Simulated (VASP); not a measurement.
## ScHO2: single point with PBE+D3(BJ)

The system is ScHO2.

```xyz
4
Lattice="1.6166 0.9333 4.5309 -1.6166 0.9333 4.5309 0.0000 -1.8667 4.5309" Properties=species:S:1:pos:R:3 pbc="T T T"
Sc    0.0000   -0.4500   -0.4500
H     0.0000    0.0000    6.7964
O     0.0000    0.0000    8.0157
O     0.0000    0.0000    5.5771
```

The cell comes from a database or a generator and needn't be the stable form of this composition.

The cell isn't the ideal one: atom 1 (Sc) moved by (-0.450, -0.450) A along y and z.

```
Program                : VASP 6.6.1
Task                   : single point
Functional             : PBE
Dispersion             : D3(BJ)
Potentials or basis    : VASP PAW PBE potentials, release 64 (Sc_sv, H, O)
Cutoff                 : 520 eV
k mesh                 : 9 × 9 × 9
Occupations            : gaussian, width 0.05 eV
Spin                   : no spin polarisation
Dipole correction      : no
Further INCAR settings : ALGO = Fast; EDIFF = 1e-07; NBANDS = 20
```

* Pressure: 30.9 GPa
* Largest force: 19.372 eV/Å
* Band gap on the k mesh: 2.28 eV, indirect (least direct gap 3.36 eV)
* Dispersion energy per atom: -0.162 eV

Forces on the atoms (eV/Å):
```
Sc    0.000  16.011  10.905
H     0.000  -0.167  -3.870
O     0.000 -15.919  -6.646
O     0.000   0.074  -0.389
```

Stress tensor (GPa, compression positive):
```
 0.11  0.00  0.00
 0.00 94.97 38.76
 0.00 38.76 -2.36
```

Levels at points of the mesh, in eV from the valence-band top:
| k point | band 9 | band 10 | band 11 | band 12 | band 13 | band 14 | band 15 | band 16 |
| --- | --- | --- | --- | --- | --- | --- | --- | --- |
| (0.00, 0.00, 0.00) | -4.88 | -2.13 | -0.77 | -0.08 | 3.49 | 3.86 | 4.96 | 5.11 |

It took 4.1 min on 1 thread of AMD EPYC 9R45 (Zen 5), on a shared host, peak memory 0.31 GiB.

Caveat: the pressure on the cell as given is tens of GPa; an odd mesh through Γ misses points on the zone boundary, where band edges often lie; forces of over 1 eV/Å show positions far from the minimum, so gaps and moduli don't describe the material at rest.
